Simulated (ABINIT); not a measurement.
The system is LuH2.

```xyz
3
Lattice="0.0000 2.5165 2.5165 2.5165 0.0000 2.5165 2.5165 2.5165 0.0000" Properties=species:S:1:pos:R:3 pbc="T T T"
Lu    0.0000    0.0000    0.0000
H     3.7748    3.7748    3.7748
H     1.2583    1.2583    1.2583
```

Base run:

* Program: ABINIT 10.8.3 (patched build)
* Functional: BLYP
* Potentials or basis: JTH PAW PBE v2.0
* Cutoff: 816 eV
* k mesh: 9 × 9 × 9
* Occupations: fermi-dirac, width 0.05 eV
* Spin: no spin polarisation

Its results: band gap on the k mesh none (metal or under the smearing width); pressure 2.4 GPa.

**Question.** After a change of settings the same cell gave: band gap on the k mesh none (metal or under the smearing width); pressure -3.7 GPa. Which change was it?
A. functional from BLYP to PBE; potentials or basis from JTH PAW PBE v2.0 to PseudoDojo NC SR PBE v0.4 lanthanides 3+ (4f in core; v0.4.1 standard for the other elements); cutoff from 816 eV to 980 eV; valence electrons from 27 to 13
B. functional from BLYP to BP86
C. functional from BLYP to PBE; k mesh from 9 × 9 × 9 to 5 × 5 × 5
D. functional from BLYP to PBEsol

**Answer.** D.

PBEsol binds more tightly than BLYP, so the same cell stands under less pressure.

Caveats: the PAW data sets were made with another functional, which shifts forces and pressure a little; spin-orbit coupling is left out, which moves the levels of the heavy elements.

Run times: 9 timed runs behind this (inputs of 3 atoms) needed 38 s to 5.4 min of wall time each (median 4.5 min), on one thread of Arm Neoverse V1. For example: PBE single point (2 runs), 38 to 47 s each; PBEsol single point, 89 s; PBE band structure (2 runs), 65 s to 5.3 min each; PBEsol band structure, 4.5 min; BP86 band structure, 4.8 min; BLYP band structure, 5.4 min. This isn't a like-for-like benchmark. The hosts were shared with other jobs.
